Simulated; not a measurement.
# MgPd: pressure against volume scale

All results are calculated. Periodic Kohn-Sham DFT of a crystal at fixed atoms, scaled to volume_scale times the given cell; pressure positive in compression, energy less spherical unpolarised free atoms, largest_vzz the field gradient of largest size among the nuclei.

The cell before it is scaled or strained (space group Pm-3m, No. 221):
```
CELL_PARAMETERS angstrom
3.15540 0.00000 0.00000
0.00000 3.15540 0.00000
0.00000 0.00000 3.15540
ATOMIC_POSITIONS crystal
Mg 0.00000 0.00000 0.00000
Pd 0.50000 0.50000 0.50000
```

Settings of every row: method frozen-core PAW; functional PBEsol; relativity scalar; k mesh 13x13x13; filling fermi-dirac; smearing width 0.08 eV; wave cutoff 420 eV; paw set soft_2.

Atom start moment: 0 on all atoms.

Limits: PAW files made with PBE; the cell comes from a prototype or a list of computed structures and needn't be the stable phase.

```
row  volume scale  V (Å³/atom)  pressure (GPa)
  1        0.9405       14.774           5.874
  2          0.98       15.394               ?
  3             1       15.708          -1.111
  4          1.02       16.023           -2.98
  5          1.06       16.651          -6.145
```

Question: what pressure should row 2 give?

Worked fit of pressure. Take u = (V_r/V)^(2/3) − 1 with V_r = 15.866 Å³ an atom, which is twice the finite (Eulerian) strain; such expansions in the strain, on which the Birch-Murnaghan equation of state is built, carry the rest volume and the bulk modulus. The shown rows have u = 0.04869, 0.00669, -0.00654, -0.03168. Least squares give pressure = −2.0756 + 142.142 × u + 433.65 × u² GPa; a straight line predicts inner rows, each left out in turn, worse (root mean square 0.44 against 0.013 GPa). The rows lie off it by 0.001, -0.006, 0.007, -0.002 (root mean square 0.0047 GPa). The pressure vanishes at u = 0.0140, or V = 15.54 Å³ an atom, and there the bulk modulus at fixed shape and fractions is B = −V dP/dV = (2/3)(1 + u) dP/du = 104 GPa. The withheld row has u = 0.02034, so the fit gives −2.0756 + 142.142 × (0.02034) + 433.65 × (0.02034)² = 0.995 GPa.

The calculation gave 0.981 GPa. The fit lies 0.014 GPa (1.4 % of the value, 0.12 % of the column's range) above it; its largest miss of a shown row is 0.007 GPa.

Timing: 5 timed runs behind this (inputs of 2 atoms) needed 2.3 to 8.7 s of wall time each (median 2.4 s), on one thread of Intel Xeon 6975P-C (Granite Rapids). Launch command: `dft run input.yaml --threads 1 --pin off --max-ram 2048MiB --backend cpu --events-out ev --progress --plain --runs-dir out`. The hosts were shared, and the program was a development build.
